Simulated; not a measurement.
**Why doesn't this TbSe calculation finish?**

System: TbSe, an experimental structure (space group Fm-3m); the cell holds 2 atoms. Source: COD entry 9008739, which need not be the ambient phase.

The calculation used an electronic-structure code, DFT, PBE, PAW, plane waves, scalar-relativistic.

```yaml
crystal:
  lattice:
    - [0.0, 2.8705, 2.8705]
    - [2.8705, 0.0, 2.8705]
    - [2.8705, 2.8705, 0.0]
  atoms:
    - { symbol: Tb, position: [0.0, 0.0, 0.0] }
    - { symbol: Se, position: [0.5, 0.5, 0.5] }
hamiltonian:
  xc: pbe
  pseudopotentials: { kind: paw }
basis:
  ecutwfc: 420
kpoints:
  mp_grid: { grid: [6, 6, 6] }
scf:
  occupations: { method: fermi_dirac, width: 0.05 }
  lower_state_search: "off"
  algorithm: density_mixing
  max_iter: 100
  mixing: { algorithm: anderson, ndim: 1, beta: 0.3, preconditioner: none }
output:
  forces: true
  stress: true
```

The starting density is a sum of atomic densities corrected by a trained network, so it is already close to self-consistency.

Spin–orbit coupling is left out, so orbital moments of the f shell are missing. A semilocal functional without U tends to delocalise d and f electrons. Spin is off, though the compound may be magnetic.

Launched as:
```sh
dft run input.yaml --threads 2 --pin off --max-ram 5120MiB --backend cpu --events-out ev --progress --plain --runs-dir out
```

Time: 16 s on 2 threads of Arm Neoverse V1, with other jobs on the host, peak memory 0.29 GiB.

```
SCF iter   1: F=—  HF=-15411.455634 eV  |F-HF|=—  |Δ(HF+E_count)|=         —  Δρ=3.28e-3  dr2=1.83e-3  ethr=1.77e-3  ⟨swp⟩=6.0  Hψ=1702  notcnv=0
SCF iter   2: F=—  HF=-15411.456063 eV  |F-HF|=—  |Δ(HF+E_count)|=   4.29e-4  Δρ=4.57e-3  dr2=7.24e-3  ethr=5.23e-6  ⟨swp⟩=2.0  Hψ=786  notcnv=0
SCF iter   3: F=—  HF=-15411.459720 eV  |F-HF|=—  |Δ(HF+E_count)|=   3.66e-3  Δρ=9.81e-3  dr2=3.74e-2  ethr=5.23e-6  ⟨swp⟩=2.0  Hψ=680  notcnv=0
SCF iter   4: F=—  HF=-15411.477109 eV  |F-HF|=—  |Δ(HF+E_count)|=   1.74e-2  Δρ=2.13e-2  dr2=1.82e-1  ethr=5.23e-6  ⟨swp⟩=3.1  Hψ=868  notcnv=0
SCF iter   5: F=—  HF=-15411.563247 eV  |F-HF|=—  |Δ(HF+E_count)|=   8.61e-2  Δρ=5.22e-2  dr2=1.10e0  ethr=5.23e-6  ⟨swp⟩=4.2  Hψ=1167  notcnv=0
SCF iter   6: F=—  HF=-15412.057745 eV  |F-HF|=—  |Δ(HF+E_count)|=   4.94e-1  Δρ=1.04e-1  dr2=4.50e0  ethr=5.23e-6  ⟨swp⟩=4.7  Hψ=1372  notcnv=0
SCF iter   7: F=—  HF=-15414.393131 eV  |F-HF|=—  |Δ(HF+E_count)|=    2.34e0  Δρ=3.40e-1  dr2=4.62e1  ethr=5.23e-6  ⟨swp⟩=8.9  Hψ=4611  notcnv=0  defer=17
[... 86 iterations left out ...]
SCF iter  94: F=—  HF=-15660.790491 eV  |F-HF|=—  |Δ(HF+E_count)|=    6.15e1  Δρ=1.38e0  dr2=8.41e2  ethr=5.23e-6  ⟨swp⟩=6.2  Hψ=2494  notcnv=0  defer=85
SCF iter  95: F=—  HF=-15599.303446 eV  |F-HF|=—  |Δ(HF+E_count)|=    6.15e1  Δρ=1.38e0  dr2=8.41e2  ethr=5.23e-6  ⟨swp⟩=11.4  Hψ=3704  notcnv=0  defer=50
SCF iter  96: F=—  HF=-15660.790006 eV  |F-HF|=—  |Δ(HF+E_count)|=    6.15e1  Δρ=1.38e0  dr2=8.41e2  ethr=5.23e-6  ⟨swp⟩=6.2  Hψ=2494  notcnv=0  defer=85
SCF iter  97: F=—  HF=-15599.303566 eV  |F-HF|=—  |Δ(HF+E_count)|=    6.15e1  Δρ=1.38e0  dr2=8.41e2  ethr=5.23e-6  ⟨swp⟩=11.5  Hψ=3710  notcnv=0  defer=50
SCF iter  98: F=—  HF=-15660.790763 eV  |F-HF|=—  |Δ(HF+E_count)|=    6.15e1  Δρ=1.38e0  dr2=8.41e2  ethr=5.23e-6  ⟨swp⟩=12.3  Hψ=6269  notcnv=0
SCF iter  99: F=—  HF=-15599.306315 eV  |F-HF|=—  |Δ(HF+E_count)|=    6.15e1  Δρ=1.38e0  dr2=8.41e2  ethr=5.23e-6  ⟨swp⟩=19.2  Hψ=10343  notcnv=0
SCF iter 100: F=—  HF=-15660.787008 eV  |F-HF|=—  |Δ(HF+E_count)|=    6.15e1  Δρ=1.38e0  dr2=8.41e2  ethr=5.23e-6  ⟨swp⟩=12.6  Hψ=7401  notcnv=0
did not converge after 100 iterations: dr2 = 8.41e2 (threshold 1.00e-7), under the density mixer `anderson` [...]
```

Question: What is going wrong, and which changes make it converge?

Answer: The run falls into a cycle of 2 steps and the residual stays around 8e+02 eV: the energy estimate swings by 61 eV, as each step overshoots and the next one undoes it. The setting at fault is “linear mixing, β 0.3, no preconditioner”: with the default settings (MSR1 mixing, preconditioner Kerker) the same cell converges in 10 iterations, with no gap on the k-mesh. The step is too long for the response of this metal; Kerker's filter doesn't cure it, so long-wavelength sloshing isn't the whole cause. Changes that cure it: mixing history raised to 8 (12 iterations); a switch to direct minimisation allowed after 20 iterations, with a limit of 100 (28 iterations). Makes the iteration stable but too slow for the limit: β lowered to 0.075 (not converged after 100 iterations). No help: Kerker preconditioner added (cycles, last residual 6e+02 eV).
